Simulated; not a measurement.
## CdH2O2 (P-3m1), two-dimensional strain map

Level of theory: DFT PBE+D3(BJ), scalar-relativistic, plane waves, PAW. Settings: plane waves to 420 eV, k-mesh 9×9×6 (Γ-centred), Gaussian smearing 0.05 eV. No spin polarisation. Energies are free energies at this smearing, counted from the undisturbed cell; pressure is positive in compression.

The starting cell (as given, not relaxed at this level; it stands at 1.3 GPa, and it needn't be the usual structure):

```xyz
5
Lattice="3.5155 0.0000 0.0000 -1.7578 3.0445 0.0000 0.0000 0.0000 4.6430" Properties=species:S:1:pos:R:3 pbc="T T T"
Cd    0.0000    0.0000    0.0000
H     1.7578    1.0148    2.5581
H     0.0000    2.0297    2.0849
O     1.7578    1.0148    3.5257
O     0.0000    2.0297    1.1172
```

The cell is strained by p along both x and y and by q along z, fractional coordinates fixed. Points are written (p, q).

Energy above the undisturbed cell in meV/atom (a dash: not computed):

```csv
p \ q,-0.030,-0.015,0.000,0.015,0.030
-0.030,39.2,25.8,18.3,16.2,19.2
-0.015,22.7,–,5.6,–,9.9
0.000,13.8,4.1,0.0,1.2,7.1
0.015,11.7,–,0.7,–,10.3
0.030,15.4,8.3,6.8,10.4,18.6
```

Pressure in GPa:

```
 p \ q  -0.030  -0.015  0.000  0.015  0.030
-0.030    14.1    10.9    7.9    5.2    2.6
-0.015    10.1       –    4.4      –   -0.5
 0.000     6.6     3.8    1.3   -1.0   -3.1
 0.015     3.6       –   -1.2      –   -5.3
 0.030     1.1    -1.3   -3.4   -5.3   -7.1
```

Gap on the k-mesh in eV:

| p \ q | -0.030 | -0.015 | 0.000 | 0.015 | 0.030 |
| --- | --- | --- | --- | --- | --- |
| -0.030 | 2.02 | 1.97 | 1.91 | 1.85 | 1.79 |
| -0.015 | 1.94 | – | 1.84 | – | 1.72 |
| 0.000 | 1.86 | 1.82 | 1.77 | 1.71 | 1.66 |
| 0.015 | 1.78 | – | 1.69 | – | 1.59 |
| 0.030 | 1.69 | 1.65 | 1.61 | 1.56 | 1.51 |

Time and hardware: 21 of the runs behind this (PBE+D3(BJ) single point; inputs of 5 atoms) took 2.6 to 3.1 s of wall time each (median 2.9 s), on one thread (processor not recorded). The program was a development build.
